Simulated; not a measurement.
# F on an O site in Eu4Bi2O

Computed with a plane-wave PAW code (scalar-relativistic, PAW set soft_2): PBE, collinear spin, 420 eV cutoff, k-mesh 4×4×4.

The relaxed host crystal (no gap at this level of theory):

```xyz
7
Lattice="-2.4617 2.4617 8.5787 2.4617 -2.4617 8.5787 2.4617 2.4617 -8.5787" Properties=species:S:1:pos:R:3 pbc="T T T"
Bi    0.0000    0.0000   10.9735
Bi    0.0000    0.0000    6.1839
Eu    2.4617    0.0000    0.0000
Eu    0.0000    2.4617    0.0000
Eu    0.0000    0.0000   14.3394
Eu    0.0000    0.0000    2.8180
O     0.0000    0.0000    0.0000
```

Supercell of 21 atoms, rows of the matrix [[-1,-1,-2],[0,0,-1],[1,-2,-1]] times the cell vectors; F on an O site at (0.000, 0.000, 0.000) in fractions of the cell above. Atoms are relaxed at the host's cell. The cell loses 1 of its 3 O, so this is a heavily doped crystal.

Distances from the F atom (Å), by shell of the perfect crystal:

```csv
shell,perfect crystal,"relaxed, charge 0"
4 Eu,2.46,2.54
2 Eu,2.82,2.99
```

```
charge  moment of the cell (μB)  moment on F (μB)  gap of the cell on the mesh (eV)
     0                    84.97              0.01                              0.00
```

Formation energy of the neutral defect: 0.43 eV, taking atoms from and to the elements' standard states (no corrections for gases), so it belongs to those chemical potentials alone.

Relaxed cell at charge 0:

```
Eu4Bi2O F_O charge 0
1.0
    -4.9234   -4.9234    0.0000
    -2.4617   -2.4617    8.5787
    -9.8468    4.9234    0.0000
Bi Eu F O
6 12 1 2
Direct
  0.0304 0.2725 0.6667
  0.6932 0.2784 0.3351
  0.3617 0.2784 0.9982
  0.3029 0.7275 0.6667
  0.9717 0.7216 0.3351
  0.6401 0.7216 0.9982
  0.4967 0.0000 0.4934
  0.1667 0.0000 0.1667
  0.8366 0.0000 0.8400
  0.3235 0.0000 0.8400
  0.0099 0.0000 0.4934
  0.6667 0.0000 0.1667
  0.8408 0.6517 0.6667
  0.5008 0.6670 0.3315
  0.1656 0.6670 0.0018
  0.4925 0.3483 0.6667
  0.1677 0.3330 0.3315
  0.8326 0.3330 0.0018
  0.6667 0.0000 0.6667
  0.3333 0.0000 0.3333
  0.0000 0.0000 0.0000
```

Caveats: 4f shell without a U, which puts 4f levels too near the Fermi level; open f or d shells may hold a state above the lowest; small supercell, so energies and levels can be off by tenths of an eV; the atoms kept the symmetry of the start, so a distorted state could lie lower.

Wall times, where recorded: PBE cell relaxation (7 atoms), 2.3 min; PBE single point (21 atoms), 2.3 min; PBE relaxation (21 atoms), 9.5 min. They ran on 8 threads of Arm Neoverse V2. Launch command: `dft run input.yaml --threads 8 --pin off --max-ram 14336MiB --backend cpu --events-out ev --progress --plain --runs-dir out`. The times give a sense of scale, and aren't a controlled comparison. The machines were shared, and the program was a development build.
